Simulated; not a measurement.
Crystal: BaO.

```xyz
2
Lattice="0.0000 2.7500 2.7500 2.7500 0.0000 2.7500 2.7500 2.7500 0.0000" Properties=species:S:1:pos:R:3 pbc="T T T"
Ba    0.0000    0.0000    0.0000
O     2.7500    2.7500    2.7500
```

- Program: an electronic-structure code
- Task: relaxation of cell and atoms
- Functional: HF
- Potentials or basis: built-in PAW
- Cutoff: 420 eV (not typed: the program's choice for these potentials)
- k mesh: 4 × 4 × 4
- Occupations: fermi-dirac, width 0.05 eV
- Spin: no spin polarisation

At the start: volume 20.80 Å³/atom.

How do energy, volume and symmetry change on relaxing?

It ends after 8 steps and the volume is 22.38 Å³/atom (+7.6 %); space group Fm-3m (No. 225, to 0.05 Å).

The path:
| step | energy change (eV) | largest force (eV/Å) | volume (Å³) |
| --- | --- | --- | --- |
| 1 | 0.0000 | 0.0000 | 41.59 |
| 2 | -0.0020 | 0.0000 | 47.98 |
| 3 | -0.0547 | 0.0000 | 45.00 |
| 4 | -0.0554 | 0.0000 | 44.63 |
| 5 | -0.0554 | 0.0000 | 44.67 |
| 6 | -0.0584 | 0.0000 | 44.67 |
| 7 | -0.0584 | 0.0000 | 44.76 |
| 8 | -0.0585 | 0.0000 | 44.76 |

Final structure:
```yaml
crystal:
  lattice:
    - [0.00000, 2.81812, 2.81812]
    - [2.81812, 0.00000, 2.81812]
    - [2.81812, 2.81812, 0.00000]
  atoms:
    - { symbol: Ba, position: [0.00000, 0.00000, 0.00000] }
    - { symbol: O, position: [0.50000, 0.50000, 0.50000] }
```

Caveat: the k mesh is coarse (spacing up to 0.49 Å⁻¹), so the values aren't converged, least of all with exact exchange; the plane-wave basis is chosen anew once the cell has moved, so the energies of steps on either side of that aren't comparable; the PAW data sets come from PBE, with cores solved anew for the run's functional, which leaves a small shift of forces and pressure.

Cost: a run of the HF cell relaxation behind this (2 atoms in its input) needed 58 s of wall time on 2 threads of Arm Neoverse V1, with a peak memory of 0.66 GiB. The command was `dft run input.yaml --threads 2 --pin off --max-ram 5632MiB --backend cpu --events-out ev --progress --plain --runs-dir out`. The host was shared, and the program was a development build.
